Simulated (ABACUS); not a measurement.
# TaO2 (P4_2/mnm) in ABACUS: reference runs

How does TaO2 come out in PBE? The cell is run as given and disturbed.

All numbers are computed with ABACUS 3.10.1; they aren't measurements. Logs are shortened: lines on timing, memory, paths and dates and some standing lists are left out, and cuts for length are marked.

## (1) The crystal as given

Symmetry: P4_2/mnm, No. 136, tetragonal system. The conventional cell has a = 5.007 Å, b = 5.007 Å, c = 2.876 Å, α = 90.00°, β = 90.00°, γ = 90.00°. Ta (site symmetry mmm) has 6 O at 2.02 to 2.09 Å as nearest neighbours. Around O (site symmetry m2m) lie 3 Ta at 2.02 to 2.09 Å.

The cell comes from a database or a generator and needn't be the stable form of this composition.

## (2) Single point, PBE

File INPUT:

```
INPUT_PARAMETERS
suffix              TaO2
calculation         scf
basis_type          pw
pseudo_dir          ./
symmetry            1
dft_functional      pbe
ecutwfc             84
pseudo_rcut         10
nspin               1
nbands              30
ks_solver           dav
smearing_method     fd
smearing_sigma      0.00367493
scf_thr             1e-08
scf_nmax            100
mixing_type         broyden
mixing_beta         0.7
cal_force           1
cal_stress          1
kpar                4
```

File STRU:

```
ATOMIC_SPECIES
Ta 180.9479 Ta.upf
O 15.9990 O.upf

LATTICE_CONSTANT
1.8897261246

LATTICE_VECTORS
5.0071460000 0.0000000000 0.0000000000
0.0000000000 5.0071460000 0.0000000000
0.0000000000 0.0000000000 2.8761010000

ATOMIC_POSITIONS
Direct

Ta
0.0
2
0.5000000000 0.5000000000 0.0000000000 1 1 1
0.0000000000 0.0000000000 0.5000000000 1 1 1

O
0.0
4
0.7852760000 0.7852760000 0.0000000000 1 1 1
0.2147240000 0.2147240000 0.0000000000 1 1 1
0.2852760000 0.7147240000 0.5000000000 1 1 1
0.7147240000 0.2852760000 0.5000000000 1 1 1
```

File KPT:

```
K_POINTS
0
Gamma
6 6 9 0 0 0
```

Potentials or basis: PseudoDojo NC SR 0.4.1 PBE standard, plane waves.

Launch:

```console
$ OMP_NUM_THREADS=1 mpirun -np 4 abacus > log
```

running log:

```text
ABACUS v3.10.1

               Atomic-orbital Based Ab-initio Computation at UStc

 ------------------------------------------------------------------------------------

 READING GENERAL INFORMATION
                           global_out_dir = OUT.TaO2/
                           global_in_card = INPUT
                               pseudo_dir = ./
[... 8 lines left out ...]

 READING ATOM TYPE 1
                               atom label = Ta
                      L=0, number of zeta = 1
                      L=1, number of zeta = 1
                      L=2, number of zeta = 1
             number of atom for this type = 2

 READING ATOM TYPE 2
                               atom label = O
                      L=0, number of zeta = 1
                      L=1, number of zeta = 1
                      L=2, number of zeta = 1
             number of atom for this type = 4

                        TOTAL ATOM NUMBER = 6
DIRECT COORDINATES
    atom                   x                   y                   z     mag                  vx                  vy                  vz
taud_Ta1            0.5000000000        0.5000000000        0.0000000000  0.0000        0.0000000000        0.0000000000        0.0000000000
taud_Ta2            0.0000000000        0.0000000000        0.5000000000  0.0000        0.0000000000        0.0000000000        0.0000000000
taud_O1            0.7852760000        0.7852760000        0.0000000000  0.0000        0.0000000000        0.0000000000        0.0000000000
taud_O2            0.2147240000        0.2147240000        0.0000000000  0.0000        0.0000000000        0.0000000000        0.0000000000
taud_O3            0.2852760000        0.7147240000        0.5000000000  0.0000        0.0000000000        0.0000000000        0.0000000000
taud_O4            0.7147240000        0.2852760000        0.5000000000  0.0000        0.0000000000        0.0000000000        0.0000000000

                          Volume (Bohr^3) = 486.61
                             Volume (A^3) = 72.1081

 Lattice vectors: (Cartesian coordinate: in unit of a_0)
             +5.00715                  +0                  +0
                   +0            +5.00715                  +0
                   +0                  +0             +2.8761
 Reciprocal vectors: (Cartesian coordinate: in unit of 2 pi/a_0)
            +0.199715                  -0                  +0
                   -0           +0.199715                  -0
                   +0                  -0           +0.347693
 The esolver type has been set to : ksdft_pw

                PAO radial cut off (Bohr) = 10

 Read in pseudopotential file is Ta.upf
                     pseudopotential type = NC
          exchange-correlation functional = PBE
                 nonlocal core correction = 1
                        valence electrons = 13
                                     lmax = 3
                           number of zeta = 4
                     number of projectors = 8
                           L of projector = 0
                           L of projector = 0
                           L of projector = 1
                           L of projector = 1
                           L of projector = 2
                           L of projector = 2
                           L of projector = 3
                           L of projector = 3
                PAO radial cut off (Bohr) = 10

 Read in pseudopotential file is O.upf
                     pseudopotential type = NC
          exchange-correlation functional = PBE
                 nonlocal core correction = 1
                        valence electrons = 6
                                     lmax = 2
                           number of zeta = 2
                     number of projectors = 5
                           L of projector = 0
                           L of projector = 0
                           L of projector = 1
                           L of projector = 1
                           L of projector = 2
     initial pseudo atomic orbital number = 36

 SETUP THE ELECTRONS NUMBER
            electron number of element Ta = 13
      total electron number of element Ta = 26
             electron number of element O = 6
       total electron number of element O = 24
            AUTOSET number of electrons:  = 50
                           occupied bands = 25
                                   NBANDS = 30
                                   NLOCAL = 54

%%%%%%%%%%%%%%%%%%%%%%%%%%%%%%%%%%%%%%%%%%%%%%%%%%%%%%%%%%%%%%%%%%%%%%%%%%%%%%%%%%%%%%%%%%%%%%%%%%%%%%%%%%
 Warning: the number of valence electrons in pseudopotential > 5 for Ta: [Xe] 4f14 5d3 6s2
 Pseudopotentials with additional electrons can yield (more) accurate outcomes, but may be less efficient.
 If you're confident that your chosen pseudopotential is appropriate, you can safely ignore this warning.
%%%%%%%%%%%%%%%%%%%%%%%%%%%%%%%%%%%%%%%%%%%%%%%%%%%%%%%%%%%%%%%%%%%%%%%%%%%%%%%%%%%%%%%%%%%%%%%%%%%%%%%%%%

 SETUP THE PLANE WAVE BASIS
 energy cutoff for charge/potential (unit:Ry) = 336
            fft grid for charge/potential = [ 60, 60, 32 ]
                        fft grid division = [ 1, 1, 1 ]
        big fft grid for charge/potential = [ 60, 60, 32 ]
[... 68 lines left out ...]
                     BRAVAIS LATTICE NAME = 05. Tetrogonal P (simple)
                                    ibrav = 5
                       right hand lattice = 1
(for k-lattice: )
                             BRAVAIS TYPE = 5
                     BRAVAIS LATTICE NAME = 05. Tetrogonal P (simple)
                                    ibrav = 5
                       right hand lattice = 1
                        ROTATION MATRICES = 16
                               nkstot_ibz = 50
K-POINTS REDUCTION ACCORDING TO SYMMETRY
     IBZ    DIRECT_X    DIRECT_Y    DIRECT_Z  WEIGHT  ibz2bz
       1  0.00000000  0.00000000  0.00000000  0.0031       0
       2  0.16666667  0.00000000  0.00000000  0.0123       1
       3  0.33333333  0.00000000  0.00000000  0.0123       2
       4  0.50000000  0.00000000  0.00000000  0.0062       3
       5  0.16666667  0.16666667  0.00000000  0.0123       7
       6  0.33333333  0.16666667  0.00000000  0.0247       8
[... 22 lines left out ...]
      29  0.50000000  0.33333333  0.22222222  0.0247      87
      30  0.50000000  0.50000000  0.22222222  0.0062      93
[... 20 further k points ...]

                               nkstot now = 50
[... K-POINTS DIRECT COORDINATES: 50 rows ...]

           k-point number in this process = 13
       minimum distributed K point number = 12
[... stars of the k points ...]

[... K-POINTS CARTESIAN COORDINATES: 13 rows ...]

[... K-POINTS DIRECT COORDINATES: 13 rows ...]

 SETUP PLANE WAVES FOR WAVE FUNCTIONS
     energy cutoff for wavefunc (unit:Ry) = 84
              fft grid for wave functions = [ 60, 60, 32 ]
                    number of plane waves = 7369
                         number of sticks = 665

 PARALLEL PW FOR WAVE FUNCTIONS
     PROC   COLUMNS(POT)             PW
        1            665           7369
 --------------- sum -------------------
        1            665           7369

 SETUP NONLOCAL PSEUDOPOTENTIALS IN PLANE WAVE BASIS
 Ta non-local projectors:
 projector 1 L=0
 projector 2 L=0
 projector 3 L=1
 projector 4 L=1
 projector 5 L=2
 projector 6 L=2
 projector 7 L=3
 projector 8 L=3
 O non-local projectors:
 projector 1 L=0
 projector 2 L=0
 projector 3 L=1
 projector 4 L=1
 projector 5 L=2
      TOTAL NUMBER OF NONLOCAL PROJECTORS = 116

 Init Non-Local PseudoPotential table :
 Init Non-Local-Pseudopotential done.

                                     npwx = 6344

 Make real space PAO into reciprocal space.
       max mesh points in Pseudopotential = 1001
     dq(describe PAO in reciprocal space) = 0.01
                                    max q = 1104

 number of pseudo atomic orbitals for Ta is 4
WARNING: norm of atomic wavefunction # 3 of atomic type Ta is 0.999937, renormalized
WARNING: norm of atomic wavefunction # 4 of atomic type Ta is 0.999865, renormalized

 number of pseudo atomic orbitals for O is 2

 -------------------------------------------
 SELF-CONSISTENT
 -------------------------------------------
                                 init_chg = atomic

 PW ALGORITHM --------------- ION=   1  ELEC=   1--------------------------------

 Density error is 1.81892321453
                          Error Threshold = 0.01
----------------------------------------------------------
     Energy           Rydberg                 eV
----------------------------------------------------------
 E_KohnSham     -392.4042045145      -5338.9331005541
 E_Harris       -388.2295942588      -5282.1346141482
 E_Fermi        1.0041429968         13.6620663628
----------------------------------------------------------
[... 99 lines left out ...]
 Density error is 6.21040308721e-09
                          Error Threshold = 3.45519390177e-11
----------------------------------------------------------
     Energy           Rydberg                 eV
----------------------------------------------------------
 E_KohnSham     -393.2142811714      -5349.9547589054
 E_KS(sigma->0) -393.2134011682      -5349.9427858469
 E_Harris       -393.2142111967      -5349.9538068498
 E_band         -26.3593798555       -358.6377617815
 E_one_elec     -98.8526414087       -1344.9591855095
 E_Hartree      75.3108554332        1024.6567551456
 E_xc           -92.6254935709       -1260.2344926271
 E_Ewald        -277.0452416184      -3769.3938897974
 E_entropy(-TS) -0.0017600065        -0.0239461170
 E_descf        0.0000000000         0.0000000000
 E_exx          0.0000000000         0.0000000000
 E_Fermi        0.9764425841         13.2851829131
----------------------------------------------------------

 charge density convergence is achieved
 final etot is -5349.9547589 eV
 EFERMI = 13.285182913 eV

 STATE ENERGY(eV) AND OCCUPATIONS    NSPIN == 1
 1/13 kpoint (Cartesian) = 0.0000 0.0000 0.0000 (6287 pws)
       1       -56.5815     0.00617284
       2       -56.5769     0.00617284
       3       -23.3006     0.00617284
       4       -23.3006     0.00617284
       5       -23.0286     0.00617284
       6       -23.0286     0.00617284
[... 182 lines left out ...]
      29        15.7026    4.97227e-23
      30        16.2449    9.68592e-28

[... levels at 7 further k points ...]

------------------------------------------------------------------------------------------
 TOTAL-FORCE (eV/Angstrom)
------------------------------------------------------------------------------------------
                       Ta1         0.0000000000         0.0000000000         0.0000000000
                       Ta2         0.0000000000         0.0000000000         0.0000000000
                        O1         0.1752754353         0.1752754353         0.0000000000
                        O2        -0.1752754353        -0.1752754353         0.0000000000
                        O3         0.1752754353        -0.1752754353         0.0000000000
                        O4        -0.1752754353         0.1752754353         0.0000000000
------------------------------------------------------------------------------------------

----------------------------------------------------------------
 TOTAL-STRESS (KBAR)
----------------------------------------------------------------
       -28.5450471633         0.0000000000         0.0000000000
         0.0000000000       -28.5450471633         0.0000000000
         0.0000000000         0.0000000000       -13.8819581417
----------------------------------------------------------------
 TOTAL-PRESSURE: -23.657351 KBAR

 --------------------------------------------
 !FINAL_ETOT_IS -5349.9547589053590855 eV
 --------------------------------------------
```

Run time: 56 s. Hardware: 4 MPI ranks of Intel Xeon Platinum 8488C (Sapphire Rapids), shared host; peak memory 0.76 GiB.

Results:

- Free energy: -5349.9548 eV
- Pressure: -2.4 GPa
- Largest force: 0.248 eV/Å
- Band gap on the k mesh: none (metal or under the smearing width)

Forces in eV/Å, atoms in the order of the input:
```
Ta   0.000  0.000  0.000
Ta   0.000  0.000  0.000
O    0.175  0.175  0.000
O   -0.175 -0.175  0.000
O    0.175 -0.175  0.000
O   -0.175  0.175  0.000
```

Stress tensor (GPa, compression positive):
```
-2.85  0.00  0.00
 0.00 -2.85  0.00
 0.00  0.00 -1.39
```

Levels at points of the mesh, in eV from the Fermi level:
```csv
k point,band 21,band 22,band 23,band 24,band 25,band 26,band 27,band 28,band 29,band 30
"(0.00, 0.00, 0.00)",-4.03,-4.03,-3.77,-3.23,-1.84,-1.47,0.39,1.65,1.65,2.80
"(0.50, 0.00, 0.00)",-4.46,-4.46,-3.94,-3.94,-0.92,-0.92,2.14,2.14,2.42,2.42
"(0.50, 0.50, 0.00)",-4.78,-4.78,-4.09,-4.09,-1.69,-1.69,1.71,1.71,2.52,2.52
```

Caveat: there are fewer bands than atomic start orbitals, so a level may be missed at k points of high symmetry.

## (3) Single point, PBE (atoms moved at random, drawn with an rms of 0.05 Å)

INPUT is that of step 2.

File STRU:

```
ATOMIC_SPECIES
Ta 180.9479 Ta.upf
O 15.9990 O.upf

LATTICE_CONSTANT
1.8897261246

LATTICE_VECTORS
5.0071460000 0.0000000000 0.0000000000
0.0000000000 5.0071460000 0.0000000000
0.0000000000 0.0000000000 2.8761010000

ATOMIC_POSITIONS
Direct

Ta
0.0
2
0.4911620000 0.4997330000 -0.0005060000 1 1 1
0.0075020000 0.0049860000 0.5027980000 1 1 1

O
0.0
4
0.7855870000 0.7793040000 -0.0067800000 1 1 1
0.2198870000 0.2219730000 -0.0141900000 1 1 1
0.2796850000 0.7199280000 0.5077600000 1 1 1
0.7122430000 0.2794570000 0.4877080000 1 1 1
```

KPT is that of step 2.

Potentials or basis: PseudoDojo NC SR 0.4.1 PBE standard, plane waves.

Launch:

```console
$ OMP_NUM_THREADS=1 mpirun -np 4 abacus > log
```

running log:

```text
ABACUS v3.10.1

               Atomic-orbital Based Ab-initio Computation at UStc

 ------------------------------------------------------------------------------------

 READING GENERAL INFORMATION
                           global_out_dir = OUT.TaO2/
                           global_in_card = INPUT
                               pseudo_dir = ./
                              orbital_dir =
                                    DSIZE = 4
                                    GSIZE = 1

 READING UNITCELL INFORMATION
                                    ntype = 2
                  lattice constant (Bohr) = 1.88973
              lattice constant (Angstrom) = 1

 READING ATOM TYPE 1
                               atom label = Ta
                      L=0, number of zeta = 1
                      L=1, number of zeta = 1
                      L=2, number of zeta = 1
             number of atom for this type = 2

 READING ATOM TYPE 2
                               atom label = O
                      L=0, number of zeta = 1
                      L=1, number of zeta = 1
                      L=2, number of zeta = 1
             number of atom for this type = 4

                        TOTAL ATOM NUMBER = 6
DIRECT COORDINATES
[... 384 lines left out ...]
 E_Harris       -393.2033095089      -5349.8054817793
 E_band         -26.3774047858       -358.8830035391
 E_one_elec     -98.4782330059       -1339.8650978517
 E_Hartree      75.1132846037        1021.9686661061
 E_xc           -92.6237753195       -1260.2111146172
 E_Ewald        -277.2127712791      -3771.6732477671
 E_entropy(-TS) -0.0018724454        -0.0254759260
 E_descf        0.0000000000         0.0000000000
 E_exx          0.0000000000         0.0000000000
 E_Fermi        0.9726552177         13.2336531506
----------------------------------------------------------

 charge density convergence is achieved
 final etot is -5349.8062701 eV
 EFERMI = 13.233653151 eV

 STATE ENERGY(eV) AND OCCUPATIONS    NSPIN == 1
 1/41 kpoint (Cartesian) = 0.0000 0.0000 0.0000 (6287 pws)
       1       -56.6109     0.00617284
       2       -56.5993     0.00617284
       3       -23.3685     0.00617284
       4       -23.3582     0.00617284
       5       -23.0585     0.00617284
       6       -23.0466     0.00617284
[... 182 lines left out ...]
      29        15.5372    1.20990e-22
      30        16.4983    5.42956e-31

[... levels at 35 further k points ...]

------------------------------------------------------------------------------------------
 TOTAL-FORCE (eV/Angstrom)
------------------------------------------------------------------------------------------
                       Ta1         1.6490279904         0.5022867095         0.0865799957
                       Ta2        -1.6251264099        -0.5900345717        -0.2362020123
                        O1         0.4570489001         0.6192153664         0.0203435152
                        O2        -0.6787296059        -0.5975875388         0.2472829478
                        O3         0.5270775853        -0.4180802489        -0.3214905054
                        O4        -0.3292984600         0.4842002835         0.2034860591
------------------------------------------------------------------------------------------

----------------------------------------------------------------
 TOTAL-STRESS (KBAR)
----------------------------------------------------------------
       -17.4093001783         5.3938362961        13.2140984973
         5.3938362961       -16.9639978184        -2.7541936517
        13.2140984973        -2.7541936517       -25.4206448552
----------------------------------------------------------------
 TOTAL-PRESSURE: -19.931314 KBAR

 --------------------------------------------
 !FINAL_ETOT_IS -5349.8062700558930374 eV
 --------------------------------------------
```

It took 3.4 min on 4 MPI ranks of Intel Xeon Platinum 8488C (Sapphire Rapids), shared host; peak memory 1.1 GiB.

Results:

```yaml
Free_energy: -5349.8063 eV
Pressure: -2.0 GPa
Largest_force: 1.745 eV/Å
Band_gap_on_the_k_mesh: none (metal or under the smearing width)
```

Forces on the atoms (eV/Å):
```
Ta   1.649  0.502  0.087
Ta  -1.625 -0.590 -0.236
O    0.457  0.619  0.020
O   -0.679 -0.598  0.247
O    0.527 -0.418 -0.321
O   -0.329  0.484  0.203
```

Caveat: there are fewer bands than atomic start orbitals, so a level may be missed at k points of high symmetry. Spin-orbit coupling is left out, which matters for the levels of Ta.
